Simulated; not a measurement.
**YAlGe, settings compared**

The input file (plane waves):

```yaml
crystal:
  lattice:
    - [2.05815392, 5.30493949, 0.0]
    - [2.05815392, -5.30493949, 0.0]
    - [0.0, 0.0, -5.85840119]
  atoms:
    - { symbol: "Y", position: [0.3099, 0.6901, 0.75] }
    - { symbol: "Y", position: [0.6901, 0.3099, 0.25] }
    - { symbol: Ge, position: [0.6058, 0.3942, 0.75] }
    - { symbol: Ge, position: [0.3942, 0.6058, 0.25] }
    - { symbol: Al, position: [0.0, 0.0, 0.0] }
    - { symbol: Al, position: [0.0, 0.0, 0.5] }
  symmetry: { tolerance: 0.0003 }
kpoints:
  mp_grid: { grid: [5, 5, 3], shift: [0, 0, 0] }
magnetization:
  spin_polarized: false
scf:
  occupations: { method: cold, width: 0.0552 }
hamiltonian:
  pseudopotentials: { kind: paw }
  xc: r2scan
basis:
  ecutwfc: 500
output:
  forces: true
  stress: true
  eigenvalues: true
```

The command:

```bash
dft run input.yaml --threads 1 --pin off --max-ram 2560MiB --backend cpu --events-out ev --progress --plain --runs-dir out
```

Origin of the cell: a database entry, scaled a little.

Output of this run (shortened):

```
Pseudopotentials: kind: paw
Pseudopotential: Y, paw, valence charge 11, recommended cutoff 500 eV (meta_gga), Y.paw
Pseudopotential: Ge, paw, valence charge 14, recommended cutoff 500 eV (meta_gga), Ge.paw
Pseudopotential: Al, paw, valence charge 3, recommended cutoff 500 eV (meta_gga), Al.paw
Functional definition: r2SCAN
  exchange = r2scan_x(k0 = k0, k1 = k1, a1 = a1)
  correlation = r2scan_c
Crystal: 6 atoms, lattice volume = 127.929 Å³
Basis set: ecut = 500 eV, 3237 PW (Γ), exchange–correlation on 180×180×180 points (64 copies of the dense FFT grid, shifted against one another)
Bands: 34, of which v1, the nominal top of the filled ones, is band 28 counted from 1 (27 counted from 0)
Symmetry: 8 space group operations
[… 11 lines left out …]
Initial density: superposition of atomic densities (neutral atoms: chi_scale 0, normalization atom), corrected by the library's trained network
Functional: x = r2scan, c = r2scan; τ floored in thin density (d = 2e-4 eV/Å³)
SCF iter   1: F=—  HF=-17410.294101 eV  Δρ=6.38e-3  dr2=8.66e-2  dr2_τ=1.84e-2
SCF iter   2: F=—  HF=-17410.380941 eV  S|Δr|=    0.00e0  Δρ=3.38e-3  dr2=2.31e-2  dr2_τ=3.39e-4  defer=29
SCF iter   3: F=—  HF=-17410.378814 eV  S|Δr|=    0.00e0  Δρ=1.43e-3  dr2=2.69e-3  dr2_τ=1.53e-4  defer=11
SCF iter   4: F=—  HF=-17410.379041 eV  S|Δr|=    0.00e0  Δρ=4.17e-4  dr2=2.43e-4  dr2_τ=7.44e-6  defer=24
SCF iter   5: F=—  HF=-17410.379137 eV  S|Δr|=    0.00e0  Δρ=1.12e-4  dr2=3.01e-5  dr2_τ=6.77e-7  defer=25
SCF iter   6: F=—  HF=-17410.379096 eV  S|Δr|=    0.00e0  Δρ=2.25e-5  dr2=6.96e-7  dr2_τ=3.77e-8  defer=25
SCF iter   7: F=-17410.379097 eV  HF=-17410.379097 eV  S|Δr|=    0.00e0  Δρ=6.77e-6  dr2=6.68e-8  dr2_τ=2.48e-9
SCF 1 converged in 7 iterations: F = -17410.379097 eV  dr2 = 6.68e-8
SCF converged after 7 iterations
Stability not checked: this state was not tested for a lower state beside it, because cold or Methfessel-Paxton smearing, or corrected tetrahedra, fill the levels in a way that the test cannot read (fill_not_monotonic; […]
Free energy (F): -17410.379097 eV
Harris-Foulkes:  -17410.379097 eV  (|F-HF|=6.64e-8)
Internal energy: -17410.380016 eV  (E = F + TS)
E sigma→0 (E₀):  -17410.379403 eV
Entropy (-TS):   0.000920 eV (0.153 meV/atom)
Fermi energy:    9.983624 eV
--- Per-component energies (eV) ---
  E_band       = -469.666135
  E_kinetic    = 877.083094
  E_local      = -6248.015064  (includes V_loc(G=0)·N_el)
  E_nonlocal   = 956.334381
  E_hartree    = 2655.054322
  E_xc         = -548.964008
  E_vxc        = -643.873383  (∫ρ·V_xc dr)
  E_paw        = -10696.584046  (= ΣΔE_a)
  E_vpaw       = -755.562877  (= ΣTr[D̂ρ^β])
  E_aug_tail   = 0.000034  (compensation charges beyond the density's cutoff)
  E_vtau       = 34.260827  (kinetic-family band-sum trace: ∫τ·v_τ [+ j·A + Jᵃ·Aᵃ] dr)
  E_ewald      = -4402.689076
  E_core_change = -2.599655  (= ΣΔE_core)
  E_smearing   = 0.000920  (= −TS)
  Σ components = -17410.379097   (vs F -17410.379097, Δ=0.00e0)
--- Forces (eV/Å), atoms counted from 1 ---
  atom   1  Y      0.000000     0.063243    -0.000000
  atom   2  Y     -0.000000    -0.063243     0.000000
  atom   3  Ge    -0.000000    -0.055558    -0.000000
  atom   4  Ge     0.000000     0.055558     0.000000
  atom   5  Al     0.000000     0.000000     0.000000
  atom   6  Al     0.000000     0.000000     0.000000
  max |Σ_I F_I| component: 0.0 eV/Å
--- Stress (GPa, compression-positive) ---
       -4.082439       0.000000       0.000000
        0.000000      -4.226606      -0.000000
        0.000000      -0.000000      -3.874681
  P = ⅓ Tr σ = -4.0612 GPa (-40.612 kbar)
```

The same input was run again with these changes:

1. `accuracy` default → low; `kpoints.mp_grid.shift` [0, 0, 0] → [0.5, 0.5, 0.5]
2. `hamiltonian.xc` r2scan → pbe; `basis.xc_grid` default → 1
3. `hamiltonian.hubbard` default → { sites: [{ species: "Y", l: d, u_eff: 3.0 }], double_counting: amf }; `scf.n_extra_bands` default → 8; `magnetization` { spin_polarized: false } → { spin_polarized: true } (starts: ferro); typed moments: Y1 3, Y2 1, Ge3 1, Ge4 1, Al5 1, Al6 2
4. `hamiltonian.hubbard` default → { sites: [{ species: "Y", l: d, u_eff: 8.0 }], double_counting: fll }

```
 run        end  SCF iterations  P (GPa)  max force component (eV/Å)  moment (μB)  ΔE(σ→0) (meV/atom)
base  converged               7    -4.06                       0.063            –                   0
   1  converged               8    -4.04                       0.063            –               -6.26
   2  converged               6    -2.96                       0.052            –                   –
   3  converged              19    -4.06                       0.093         0.00                   –
   4  converged               9     5.47                       0.308            –                   –
```

Energies are compared only where functional, datasets, charge and starting cell are the same.

Not properties of the system: run 1 (too coarse or loose: `accuracy` = low).

Caveats of the base run: the k mesh is coarse if the cell is a metal.

Run 3: a starting moment was lost.

Time of the base run: 14 s of wall time on 1 CPU thread(s) of a shared host, from the program's own first density.
